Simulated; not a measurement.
**ZnSnP2: what symmetry allows forces and stress to be**

```
Zn Sn P
1.0
     3.97467    0.00000    0.00000
     0.00000    3.94492   -0.03960
     0.00000   -0.05561    5.39257
Zn Sn P
1 1 2
Direct
  0.00000 0.98987 0.00141
  0.50000 0.50255 0.49480
  0.00000 0.50107 0.22931
  0.50000 0.00651 0.77448
```

These are results of DFT PBEsol, scalar-relativistic, plane waves, PAW, not measurements.

Plane waves to 420 eV, a k mesh through Γ of 10×10×6 on the computed 4-atom cell and Gaussian smearing (0.05 eV); no spin polarisation.

This distorted cell has space group Pm, with 2 operations.

Q: Without a calculation: in which directions can each atom feel a force?

A: A force must be left unchanged by every operation that keeps its atom in place, so it lies in the space that those operations leave fixed. Atoms that the group maps onto each other feel forces of one size.
```
atom site symmetry operations at the site equivalent to atom allowed force (Cartesian)
 Zn1              m                       2                   1  in the plane normal to (1.00, 0.00, 0.00)
 Sn2              m                       2                   2  in the plane normal to (1.00, 0.00, 0.00)
  P3              m                       2                   3  in the plane normal to (1.00, 0.00, 0.00)
  P4              m                       2                   4  in the plane normal to (1.00, 0.00, 0.00)
```

That leaves 8 independent force components of 12, tied by 2 conditions that the forces sum to zero, so 6 remain. A relaxation in this cell that keeps the symmetry moves the atoms in these directions alone.

Q: And the stress tensor?

A: It must be invariant under the point group, which leaves 4 independent components: xz, xy vanish.

Q: Do the computed values obey this?

A: Yes. Forces (eV/Å):
```
Zn1  0.000  0.218 -0.134
Sn2  0.000 -0.069  0.537
P3   0.000 -0.189 -0.657
P4   0.000  0.040  0.254
```

Stress (GPa, compression positive, xx yy zz yz xz xy): 4.20 3.60 5.87 0.92 0.00 0.00. The program imposes the same operations on density, forces and stress, so this confirms the analysis and is no independent test of the calculation.

Time and hardware: the PBEsol single point behind this (4 atoms in its input) took 27 s on one thread (processor not recorded). The program was a development build.
